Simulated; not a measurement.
# BaLi2Si, a database entry at a rescaled volume

```
Li Si Ba
1.0
     4.72424    0.00000    0.00000
     0.00000    6.72755    0.00000
     0.00000    0.00000    6.22921
Li Si Ba
4 2 2
Direct
  0.00000 0.25000 0.59800
  0.00000 0.75000 0.59800
  0.50000 0.25000 0.40200
  0.50000 0.75000 0.40200
  0.00000 0.50000 0.30200
  0.50000 0.00000 0.69800
  0.00000 0.00000 0.09800
  0.50000 0.50000 0.90200
```

Single point with r2SCAN, no spin polarisation. Cutoff 500 eV, PAW datasets, 7×5×6 Γ-centred k mesh, fermi-dirac filling (width 0.0589 eV).

Problem. Is it stable against the elements?

Solution. -0.28 eV an atom against the elements' usual phases (free molecules for gases, crystals otherwise, with no correction for O₂ or N₂), so it is bound against them; other compounds may still compete. Relaxing would lower it.

Problem. Give the Bader charges.

Solution. Bader charges in e: Ba +1.08, Li +0.84, Si -2.76. In the mean Ba gives up most and Si takes most.

Problem. Is there a gap?

Solution. It is a metal, with about 0.8 states/eV a cell as the mean within 0.25 eV of the Fermi level.

Problem. Describe some of the short contacts.

Solution. Li–Si at 2.50 Å: least valence density 0.14 e/Å³ and ELF 0.07 there. Li–Li at 2.66 Å: least valence density 0.07 e/Å³ and ELF 0.07 there. Ba–Si at 3.43 Å: least valence density 0.12 e/Å³ and ELF 0.20 there. Both are smooth PAW fields, read partly inside the augmentation spheres.

Origin: a database entry at a rescaled volume.

Run time: the run behind this (8 atoms in its input) took 77 s (wall time) on one thread (processor not recorded). The program was a development build.
